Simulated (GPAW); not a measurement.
A run of GPAW 26.7.0 is set up as follows.

run.py

```python
from ase.dft.bandgap import bandgap
from ase.io import read, write
from ase.units import GPa
from gpaw import GPAW, PW

atoms = read('V3Si.cif')
atoms.set_initial_magnetic_moments([2.0, 2.0, 2.0, 2.0, 2.0, 2.0, 0.0, 0.0])

calc = GPAW(mode=PW(600),
            xc='PBE',
            kpts={'size': (4, 4, 4), 'gamma': True},
            occupations={'name': 'fermi-dirac', 'width': 0.05},
            setups={'V': ':d,7.0'},
            nbands=75,
            convergence={'density': 1e-05, 'energy': 1e-05},
            maxiter=150,
            txt='gpaw.txt')
atoms.calc = calc
energy = atoms.get_potential_energy()
forces = atoms.get_forces()
stress = atoms.get_stress()
calc.write('gs.gpw')
write('result.traj', atoms)
print(f'Energy: {energy:.6f} eV')
print('Forces (eV/A):')
print(forces.round(4))
print('Stress (GPa):', (stress / GPa).round(3))
print('Moments:', calc.get_magnetic_moments().round(3))
print('Fermi level:', round(calc.get_fermi_level(), 4), 'eV')
print(f'Gap: {bandgap(calc)[0]:.4f} eV, direct: {bandgap(calc, direct=True)[0]:.4f} eV')

path = atoms.cell.bandpath('GXMGRX,MR', npoints=80, eps=1e-4)
bs_calc = calc.fixed_density(kpts=path, symmetry='off', nbands=104,
                             convergence={'bands': 'CBM+6.0', 'eigenstates': 1e-6}, txt='bands.txt')
bs = bs_calc.band_structure()
bs.write('bs.json')
print(f'Gap on the path: {bandgap(bs_calc)[0]:.4f} eV')
```

V3Si.cif

```cif
data_V3Si
_cell_length_a 4.73200000
_cell_length_b 4.73200000
_cell_length_c 4.73200000
_cell_angle_alpha 90.00000000
_cell_angle_beta 90.00000000
_cell_angle_gamma 90.00000000
_space_group_name_H-M_alt 'Pm-3n'
_space_group_name_Hall '-P 4n 2 3'
_space_group_IT_number 223
loop_
_space_group_symop_operation_xyz
'x,y,z'
'-x,-y,-z'
'-y+1/2,x+1/2,z+1/2'
'y+1/2,-x+1/2,-z+1/2'
'-x,-y,z'
'x,y,-z'
'y+1/2,-x+1/2,z+1/2'
'-y+1/2,x+1/2,-z+1/2'
'x,-y,-z'
'-x,y,z'
'-y+1/2,-x+1/2,-z+1/2'
'y+1/2,x+1/2,z+1/2'
'-x,y,-z'
'x,-y,z'
'y+1/2,x+1/2,-z+1/2'
'-y+1/2,-x+1/2,z+1/2'
'z,x,y'
'-z,-x,-y'
'z+1/2,-y+1/2,x+1/2'
'-z+1/2,y+1/2,-x+1/2'
'z,-x,-y'
'-z,x,y'
'z+1/2,y+1/2,-x+1/2'
'-z+1/2,-y+1/2,x+1/2'
'-z,x,-y'
'z,-x,y'
'-z+1/2,-y+1/2,-x+1/2'
'z+1/2,y+1/2,x+1/2'
'-z,-x,y'
'z,x,-y'
'-z+1/2,y+1/2,x+1/2'
'z+1/2,-y+1/2,-x+1/2'
'y,z,x'
'-y,-z,-x'
'x+1/2,z+1/2,-y+1/2'
'-x+1/2,-z+1/2,y+1/2'
'-y,z,-x'
'y,-z,x'
'-x+1/2,z+1/2,y+1/2'
'x+1/2,-z+1/2,-y+1/2'
'-y,-z,x'
'y,z,-x'
'-x+1/2,-z+1/2,-y+1/2'
'x+1/2,z+1/2,y+1/2'
'y,-z,-x'
'-y,z,x'
'x+1/2,-z+1/2,y+1/2'
'-x+1/2,z+1/2,-y+1/2'
loop_
_atom_site_label
_atom_site_type_symbol
_atom_site_symmetry_multiplicity
_atom_site_Wyckoff_symbol
_atom_site_fract_x
_atom_site_fract_y
_atom_site_fract_z
_atom_site_occupancy
V1 V 6 c 0.0000000000 0.5000000000 0.2500000000 1
Si1 Si 2 a 0.5000000000 0.5000000000 0.5000000000 1
```

Potentials or basis: GPAW PAW data sets (gpaw-data 1.2.1), pw.

Run with:

```bash
$ OMP_NUM_THREADS=1 python run.py
```

Predict the band gap along the path.

none (metal or under the smearing width).

Predict the site moments.

V +2.29; Si -0.16 μB.

Predict the pressure.

47.3 GPa.

Levels at the corners of the path, in eV from the Fermi level:
Spin up:
| point | band 46 | band 47 | band 48 | band 49 | band 50 | band 51 | band 52 | band 53 | band 54 | band 55 |
| --- | --- | --- | --- | --- | --- | --- | --- | --- | --- | --- |
| Γ | -1.39 | -1.39 | -0.88 | -0.88 | -0.88 | -0.80 | 0.16 | 0.16 | 1.93 | 1.93 |
| X | -1.67 | -1.13 | -1.13 | -0.81 | -0.81 | -0.18 | -0.18 | 1.54 | 1.54 | 1.87 |
| M | -1.12 | -0.61 | -0.26 | -0.25 | -0.13 | 0.26 | 0.26 | 0.69 | 0.91 | 1.09 |
| Γ | -1.39 | -1.39 | -0.88 | -0.88 | -0.88 | -0.80 | 0.16 | 0.16 | 1.93 | 1.93 |
| R | -0.49 | -0.49 | -0.49 | 0.30 | 0.30 | 0.30 | 0.30 | 0.30 | 0.30 | 1.52 |
| X | -1.67 | -1.13 | -1.13 | -0.81 | -0.81 | -0.18 | -0.18 | 1.54 | 1.54 | 1.87 |
| M | -1.12 | -0.61 | -0.26 | -0.25 | -0.13 | 0.26 | 0.26 | 0.69 | 0.91 | 1.09 |
| R | -0.49 | -0.49 | -0.49 | 0.30 | 0.30 | 0.30 | 0.30 | 0.30 | 0.30 | 1.52 |
Spin down:
```tsv
point	band 32	band 33	band 34	band 35	band 36	band 37	band 38	band 39	band 40	band 41
Γ	-2.62	-1.32	-1.32	-0.74	-0.74	-0.74	1.15	1.17	1.17	1.17
X	-2.83	-0.72	-0.72	-0.30	-0.30	1.06	1.06	1.36	1.36	1.56
M	-1.67	-1.55	-1.55	-0.81	-0.48	0.49	1.65	1.65	1.72	2.38
Γ	-2.62	-1.32	-1.32	-0.74	-0.74	-0.74	1.15	1.17	1.17	1.17
R	-4.29	0.50	0.50	0.50	0.50	0.50	0.50	1.66	1.66	1.66
X	-2.83	-0.72	-0.72	-0.30	-0.30	1.06	1.06	1.36	1.36	1.56
M	-1.67	-1.55	-1.55	-0.81	-0.48	0.49	1.65	1.65	1.72	2.38
R	-4.29	0.50	0.50	0.50	0.50	0.50	0.50	1.66	1.66	1.66
```

Caveat: the k mesh is coarse; the pressure on the cell as given is tens of GPa; the U is typed as a test and isn't derived for this compound. The state reached can hang on the start; a lower one may exist.

The PBE+U band structure behind this (8 atoms in its input) took 8.6 min of wall time on one thread of Intel Xeon 6985P-C (Granite Rapids). The host was shared, so the time is rough.
